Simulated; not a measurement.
Input and command of a plane-wave DFT calculation:

```yaml
crystal:
  lattice:
    - [2.9928094142, 2.9928094142, 0.0]
    - [-2.9928094142, 2.9928094142, 0.0]
    - [0.0, 0.0, 5.9856188285]
  atoms:
    - { symbol: Mn, position: [0.0, 0.0, 0.0], spin: 4.6 }
    - { symbol: Mn, position: [0.5, 0.5, 0.5], spin: 4.6 }
    - { symbol: Se, position: [0.5, 0.0, 0.25] }
    - { symbol: Se, position: [0.0, 0.5, 0.75] }
basis:
  ecutwfc: 420
kpoints:
  mp_grid: { grid: [12, 12, 10] }
hamiltonian:
  xc: pbesol
scf:
  occupations: { method: gaussian, width: 0.1 }
output:
  forces: true
  stress: true
  eigenvalues: true
  populations: true
  write_density: true
  write_potential: true
  elf: true
  volumetric_format: npy
magnetization:
  spin_polarized: true
```

```bash
dft run input.yaml --threads 1 --pin off --max-ram 2560MiB --backend cpu --events-out ev --progress --plain --runs-dir out
```

Processor: Arm Neoverse V2, 1 thread, on a host shared with other jobs.

Q: Estimate time, memory and problem size.

A: About 3.3 min on 1 thread of Arm Neoverse V2, on a shared host, peak memory 1.1 GiB. It solves 43 bands at 168 k points (the mesh reduced by symmetry) with about 2101 plane waves, in 12 SCF iterations.
